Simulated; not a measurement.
**Pressure coefficients of HgBr**

Space group I4/mmm (No. 139). a = 4.660 Å, b = 4.660 Å, c = 11.120 Å, α = 90.00°, β = 90.00°, γ = 90.00°
```csv
atom,site,symmetry,x,y,z
Hg,4e,4mm,0.0000,0.0000,0.1080
Br,4e,4mm,0.0000,0.0000,0.3580
```

The runs use the primitive cell with vectors (-2.330, 2.330, 5.560), (2.330, -2.330, 5.560), (2.330, 2.330, -5.560) Å, to which the k mesh refers.

The cell comes from COD entry 1011070, which wasn't checked; take it as a given geometry. It is an old determination, and later ones may differ.

No spin–orbit coupling, which matters for the heavy atoms here.

Level of theory: DFT, PBEsol, all-electron LAPW, scalar-relativistic.

The runs use a Γ-centred 7×7×7 k mesh, Fermi–Dirac smearing of 0.02 eV, basis error target 1 meV/atom, no spin polarisation.

The cell is scaled evenly with fractional coordinates held. Semilocal gaps are too small, but their slopes usually carry over better; a slope of a few tenths of an eV per unit of ln V is near zero and can change sign within a few per cent of volume.

```json
{"V/V(cell)": "0.9600", "P (GPa)": "1.97", "gap on the k mesh (eV)": "1.430"}
{"V/V(cell)": "0.9900", "P (GPa)": "0.58", "gap on the k mesh (eV)": "1.391"}
{"V/V(cell)": "1.0000", "P (GPa)": "0.17", "gap on the k mesh (eV)": "1.378"}
{"V/V(cell)": "1.0200", "P (GPa)": "-0.57", "gap on the k mesh (eV)": "1.352"}
```

(1) From the rows at 0.9900 and 1.0200, what is the bulk modulus at the cell's volume?

(2) What are the gap's volume deformation potential and pressure coefficient?

(3) Predict the row at V/V(cell) = 1.0600. How far is a linear estimate of P off?

Results:

(1) B = −ΔP/Δln V = −[(-0.57) − (0.58)]/0.02985 = 38.5 GPa.

(2) dEg/dln V = (1.352 − 1.391)/0.02985 = -1.31 eV, and dEg/dP = −(dEg/dln V)/B = 34 meV/GPa: pressure widens the gap.

(3) P = -1.80 GPa, gap 1.299 eV. The linear estimate P(cell) − B ln(V/V(cell)) = -2.07 GPa misses by 0.27 GPa, since the modulus falls on expansion.

Run times: 5 timed runs behind this (inputs of 4 atoms) took 3.9 to 6.9 min of wall time each (median 4.4 min), on one thread of Arm Neoverse V1. Launch command: `dft run input.yaml --threads 1 --pin off --max-ram 4096MiB --backend cpu --events-out ev --progress --plain --runs-dir out`. The hosts were shared with other jobs. The program was a development build.
